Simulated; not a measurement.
# CdS (Hawleyite) (F-43m): notebook, part 2 of 2

The steps go on from the part before.

## (3) Single point, PBE+D3(BJ), spin-orbit coupling, no magnetisation, 23.32 Å³/atom (volume scaled by 0.94)

input.yaml

```yaml
crystal:
  lattice:
    - [0.0, 2.8569628861, 2.8569628861]
    - [2.8569628861, 0.0, 2.8569628861]
    - [2.8569628861, 2.8569628861, 0.0]
  atoms:
    - { symbol: Cd, position: [0.0, 0.0, 0.0] }
    - { symbol: S, position: [0.75, 0.75, 0.75] }
hamiltonian:
  xc: pbe
  pseudopotentials: { kind: nc_fr, accuracy: standard }
  dispersion: d3bj
magnetization:
  noncollinear: true
  spin_orbit: true
kpoints:
  mp_grid: { grid: [8, 8, 8] }
scf:
  occupations: { method: fermi_dirac, width: 0.1 }
output:
  forces: true
  stress: true
  eigenvalues: true
```

Potentials or basis: PseudoDojo standard (PBE files).

Launch:

```sh
> dft run input.yaml --threads 1 --pin off --max-ram 2560MiB --backend cpu --events-out ev --progress --plain --runs-dir out
```

The log of the run:

```text
Warning: RAYON_NUM_THREADS=1 ignored (pool sized by the plan → 1); use --threads N
Engine: dft, x86_64-unknown-linux-gnu
Pseudopotentials: kind: nc_fr
Pseudopotential: Cd, nc_fr, valence charge 20, recommended cutoff 1387.780699 eV (normal), Cd.nc_fr.paw (PseudoDojo's, or run here from an input of PseudoDojo's; its table is named by hamiltonian.pseudopotentials.accuracy)
Pseudopotential: S, nc_fr, valence charge 6, recommended cutoff 707.496042 eV (normal), S.nc_fr.paw (PseudoDojo's, or run here from an input of PseudoDojo's; its table is named by hamiltonian.pseudopotentials.accuracy)
Functional definition: PBE
  parameter kappa = 0.804
  parameter beta = 0.06672455060314922
  exchange = pbe_x(kappa = kappa, mu = beta*pi^2/3)
  correlation = pbe_c(beta = beta)
non-collinear run that drives no moment, with spin-orbit: no starting moment large enough to seed its density (crystal.atoms[].spin), no starting occupations that ask for one, no magnetisation constraint and no magnetic field, so the semilocal B_xc is pinned to zero
Crystal: 2 atoms, lattice volume = 46.638 Å³
Basis set: ecut = 1387.780699 eV, 5577 PW (Γ), exchange–correlation on 100×100×100 points (8 copies of the dense FFT grid, shifted against one another)
Bands: 34, of which v1, the nominal top of the filled ones, is band 26 counted from 1 (25 counted from 0)
Symmetry: 24 space group operations + 24 with time reversal
Magnetic group: BNS 216.75 (UNI 1577), of the structure as read, at distance tolerance 3.6e-5 Å
k-points: 29 of 512 (time reversal used)
Projection manifold: j_resolved (fully-relativistic pseudo-atomic orbitals)
Non-local potential: Cd, projectors of the file, l = 0: 2, l = 1: 4, l = 2: 4
Non-local potential: S, projectors of the file, l = 0: 2, l = 1: 4, l = 2: 4
Initial density: superposition of atomic densities (chi_scale 0.1, normalization cell, long waves kept (reshape's long-wave potential 0.00 eV rms))
Initial wavefunctions: pseudopotential atomic-orbital guess
Functional: x = pbe(κ = 0.804, μ = 0.2195149727645171), c = pbe(β = 0.06672455060314922)
SCF iter   1: F=—  HF=-5072.611077 eV  |F-HF|=—  |Δ(HF+E_count)|=         —  Δρ=3.52e-2  dr2=4.39e-1  dr2_m=0.00e0 (ungated)  ethr=3.10e-3  |M|=0.00e0 ∫|m|=0.00e0 μB  |m|>n=0.0e0 m-floor=0.0e0 τ_xc=0.0e0  β_m=0.30  ⟨swp⟩=10.6  Hψ=6370  notcnv=0  defer=6
preconditioner: auto → none  [insulator: Δε(μ)=1.489 eV  Ē_g=12.873 eV  σ=0.100 eV  W_gap=1.00  n_scr=14 (ndim 8)  ℏωp=23.1 eV  f_vac=0.043  D(μ)=0.00/eV (n_scr^D=0)  ε∞_Penn≈4.2]
SCF iter   2: F=—  HF=-5072.518887 eV  |F-HF|=—  |Δ(HF+E_count)|=   9.22e-2  Δρ=1.80e-2  dr2=9.18e-2  dr2_m=0.00e0 (ungated)  ethr=1.69e-3  |M|=0.00e0 ∫|m|=0.00e0 μB  |m|>n=0.0e0 m-floor=0.0e0 τ_xc=0.0e0  β_m=0.41  ⟨swp⟩=2.5  Hψ=1942  notcnv=0  defer=91
[... 11 lines left out ...]
  site 1: m = (+0.0000, +0.0000, +0.0000) μB, |m| = 0.0000 μB  (R = 1.02 Å)
Free energy (F): -5072.509257 eV
Harris-Foulkes:  -5072.509257 eV  (|F-HF|=5.91e-10)
Internal energy: -5072.509224 eV  (E = F + TS)
E sigma→0 (E₀):  -5072.509240 eV
Entropy (-TS):   -0.000033 eV (-0.017 meV/atom)
Fermi energy:    8.650647 eV
--- Per-component energies (eV) ---
  E_band       = -486.517623
  E_kinetic    = 1780.201114
  E_local      = -5235.663767  (includes V_loc(G=0)·N_el)
  E_nonlocal   = 156.919916
  E_hartree    = 1735.075063
  E_xc         = -747.032773
  E_vxc        = -658.124167  (∫ρ·V_xc dr)
  E_ewald      = -2761.351223
  E_disp       = -0.657555  (pairwise vdW)
  E_smearing   = -0.000033  (= −TS)
  E_closure    = 0.000000  (closes the sum)
  Σ components = -5072.509257   (vs F -5072.509257, Δ=0.00e0)
--- Forces (eV/Å), atoms counted from 1 ---
  atom   1  Cd    -0.00000000     0.00000000     0.00000000
  atom   2  S      0.00000000    -0.00000000     0.00000000
  max |Σ_I F_I| component: 2.22e-16 eV/Å
--- Stress (GPa, compression-positive) ---
        5.068951      -0.000000      -0.000000
       -0.000000       5.068951       0.000000
       -0.000000       0.000000       5.068951
  P = ⅓ Tr σ = 5.0690 GPa (50.690 kbar)
--- Band table (eV; the first three rows and the last of 29) ---
  k-point 0: bands = ["-93.5208", "-93.5208", "-58.6340", "-58.6340", "-52.8184", "-52.8184", "-52.8184", "-52.8184", "-4.8693", "-4.8693", "-0.3045", "-0.3045", "-0.3045", "-0.3045", "0.1602", "0.1602", "0.6193", "0.6193", "0.6193", "0.6193", "7.8757", "7.8757", "7.9136", "7.9136", "7.9136", "7.9136", "9.1747", "9.1747", "14.1102", "14.1102", "14.5392", "14.5392", "14.5392", "14.5392"]
  k-point 1: bands = ["-93.5208", "-93.5208", "-58.6340", "-58.6340", "-52.8185", "-52.8185", "-52.8184", "-52.8184", "-4.7983", "-4.7983", "-0.3086", "-0.2727", "-0.2556", "-0.2556", "0.1962", "0.1962", "0.6076", "0.6133", "0.6133", "0.6561", "6.8399", "6.8399", "7.7491", "7.7491", "7.7642", "7.7912", "10.0134", "10.0134", "14.0860", "14.0860", "14.5429", "14.5429", "14.7507", "14.7522"]
  k-point 2: bands = ["-93.5208", "-93.5208", "-58.6341", "-58.6341", "-52.8188", "-52.8188", "-52.8184", "-52.8184", "-4.6258", "-4.6258", "-0.2884", "-0.2368", "-0.1003", "-0.1003", "0.2931", "0.2931", "0.6296", "0.6296", "0.6356", "0.7059", "5.2630", "5.2630", "7.4368", "7.4368", "7.4530", "7.4903", "10.8037", "10.8037", "14.2140", "14.2140", "14.8292", "14.8293", "15.0564", "15.0607"]
  k-point 28: bands = ["-93.5207", "-93.5207", "-58.6344", "-58.6343", "-52.8192", "-52.8190", "-52.8189", "-52.8189", "-4.2355", "-4.2338", "-0.0923", "-0.0729", "-0.0050", "0.3687", "0.4343", "0.5516", "0.6811", "0.7224", "1.2505", "1.4108", "3.6830", "3.7114", "5.2956", "5.3887", "5.4723", "5.5136", "13.2978", "13.3183", "13.5664", "13.6006", "15.1262", "15.3275", "15.8932", "15.9472"]
```

Wall time 18 s (1 thread of AMD EPYC 9R45 (Zen 5), shared host); peak memory 0.81 GiB.

Results:

```
Free energy            : -5072.5093 eV
Pressure               : 5.1 GPa
Band gap on the k mesh : 1.26 eV, direct
```

## (4) Single point, PBE+D3(BJ), spin-orbit coupling, no magnetisation, 23.82 Å³/atom (volume scaled by 0.96)

Changes to input.yaml since step 3:

```diff
@@ -2,5 +2,5 @@
   lattice:
-    - [0.0, 2.8569628861, 2.8569628861]
-    - [2.8569628861, 0.0, 2.8569628861]
-    - [2.8569628861, 2.8569628861, 0.0]
+    - [0.0, 2.8770830059, 2.8770830059]
+    - [2.8770830059, 0.0, 2.8770830059]
+    - [2.8770830059, 2.8770830059, 0.0]
   atoms:
```

Launch:

```sh
> dft run input.yaml --threads 1 --pin off --max-ram 2560MiB --backend cpu --events-out ev --progress --plain --runs-dir out
```

Wall time 17 s (1 thread of AMD EPYC 9R45 (Zen 5), shared host); peak memory 0.81 GiB.

The run converged. Its results:

```yaml
Free_energy: -5072.5355 eV
Pressure: 3.4 GPa
Band_gap_on_the_k_mesh: 1.22 eV, direct
```

## (5) Single point, PBE+D3(BJ), spin-orbit coupling, no magnetisation, 24.31 Å³/atom (volume scaled by 0.98)

Changes to input.yaml since step 4:

```diff
@@ -2,5 +2,5 @@
   lattice:
-    - [0.0, 2.8770830059, 2.8770830059]
-    - [2.8770830059, 0.0, 2.8770830059]
-    - [2.8770830059, 2.8770830059, 0.0]
+    - [0.0, 2.8969255847, 2.8969255847]
+    - [2.8969255847, 0.0, 2.8969255847]
+    - [2.8969255847, 2.8969255847, 0.0]
   atoms:
```

Launch:

```sh
> dft run input.yaml --threads 1 --pin off --max-ram 2560MiB --backend cpu --events-out ev --progress --plain --runs-dir out
```

It took 17 s on 1 thread of AMD EPYC 9R45 (Zen 5), shared host; peak memory 0.82 GiB.

The run converged. Its results:

```
Free energy            : -5072.5521 eV
Pressure               : 2.0 GPa
Band gap on the k mesh : 1.17 eV, direct
```

## (6) Single point, PBE+D3(BJ), spin-orbit coupling, no magnetisation, 24.81 Å³/atom

Changes to input.yaml since step 5:

```diff
@@ -2,5 +2,5 @@
   lattice:
-    - [0.0, 2.8969255847, 2.8969255847]
-    - [2.8969255847, 0.0, 2.8969255847]
-    - [2.8969255847, 2.8969255847, 0.0]
+    - [0.0, 2.9165, 2.9165]
+    - [2.9165, 0.0, 2.9165]
+    - [2.9165, 2.9165, 0.0]
   atoms:
```

Potentials or basis: PseudoDojo standard (PBE files).

Launch:

```sh
> dft run input.yaml --threads 1 --pin off --max-ram 2560MiB --backend cpu --events-out ev --progress --plain --runs-dir out
```

It took 18 s on 1 thread of AMD EPYC 9R45 (Zen 5), shared host; peak memory 0.85 GiB.

The run converged. Its results:

* Free energy: -5072.5602 eV
* Pressure: 0.7 GPa
* Band gap on the k mesh: 1.13 eV, direct

## (7) Single point, PBE+D3(BJ), spin-orbit coupling, no magnetisation, 25.30 Å³/atom (volume scaled by 1.02)

Changes to input.yaml since step 6:

```diff
@@ -2,5 +2,5 @@
   lattice:
-    - [0.0, 2.9165, 2.9165]
-    - [2.9165, 0.0, 2.9165]
-    - [2.9165, 2.9165, 0.0]
+    - [0.0, 2.9358151324, 2.9358151324]
+    - [2.9358151324, 0.0, 2.9358151324]
+    - [2.9358151324, 2.9358151324, 0.0]
   atoms:
```

Launch:

```sh
> dft run input.yaml --threads 1 --pin off --max-ram 2560MiB --backend cpu --events-out ev --progress --plain --runs-dir out
```

It took 18 s on 1 thread of AMD EPYC 9R45 (Zen 5), shared host; peak memory 0.86 GiB.

It converged, with:

```
Free energy            : -5072.5606 eV
Pressure               : -0.5 GPa
Band gap on the k mesh : 1.09 eV, direct
```

## (8) Single point, PBE+D3(BJ), spin-orbit coupling, no magnetisation, 25.80 Å³/atom (volume scaled by 1.04)

Changes to input.yaml since step 7:

```diff
@@ -2,5 +2,5 @@
   lattice:
-    - [0.0, 2.9358151324, 2.9358151324]
-    - [2.9358151324, 0.0, 2.9358151324]
-    - [2.9358151324, 2.9358151324, 0.0]
+    - [0.0, 2.9548794012, 2.9548794012]
+    - [2.9548794012, 0.0, 2.9548794012]
+    - [2.9548794012, 2.9548794012, 0.0]
   atoms:
```

Launch:

```sh
> dft run input.yaml --threads 1 --pin off --max-ram 2560MiB --backend cpu --events-out ev --progress --plain --runs-dir out
```

It took 20 s on 1 thread of AMD EPYC 9R45 (Zen 5), shared host; peak memory 0.87 GiB.

It converged, with:

```
Free energy            : -5072.5541 eV
Pressure               : -1.6 GPa
Band gap on the k mesh : 1.04 eV, direct
```

## (9) Single point, PBE+D3(BJ), spin-orbit coupling, no magnetisation, 26.30 Å³/atom (volume scaled by 1.06)

Changes to input.yaml since step 8:

```diff
@@ -2,5 +2,5 @@
   lattice:
-    - [0.0, 2.9548794012, 2.9548794012]
-    - [2.9548794012, 0.0, 2.9548794012]
-    - [2.9548794012, 2.9548794012, 0.0]
+    - [0.0, 2.9737007966, 2.9737007966]
+    - [2.9737007966, 0.0, 2.9737007966]
+    - [2.9737007966, 2.9737007966, 0.0]
   atoms:
@@ -23 +23,5 @@
   eigenvalues: true
+  write_density: true
+  write_potential: true
+  elf: true
+  volumetric_format: npy
```

Potentials or basis: PseudoDojo standard (PBE files).

Launch:

```sh
> dft run input.yaml --threads 1 --pin off --max-ram 2560MiB --backend cpu --events-out ev --progress --plain --runs-dir out
```

Wall time 32 s (1 thread of AMD EPYC 9R45 (Zen 5), shared host); peak memory 0.86 GiB.

It converged, with:

- Free energy: -5072.5414 eV
- Pressure: -2.5 GPa
- Band gap on the k mesh: 1.00 eV, direct

## (10) Equation of state, PBE+D3(BJ), spin-orbit coupling, no magnetisation

Potentials or basis: PseudoDojo standard.

No new run: the results of the series are fitted here.

What came out:

- Equilibrium volume: 25.08 Å³/atom
- Bulk modulus: 59 GPa
- Pressure derivative of the bulk modulus: 4.6

Energy against volume, from the lowest point:
```csv
volume (Å³/atom),energy (meV/atom)
23.319,25.66
23.815,12.54
24.312,4.22
24.808,0.19
25.304,0.00
25.800,3.25
26.296,9.58
```

Zero-point motion and thermal expansion aren't in these numbers.
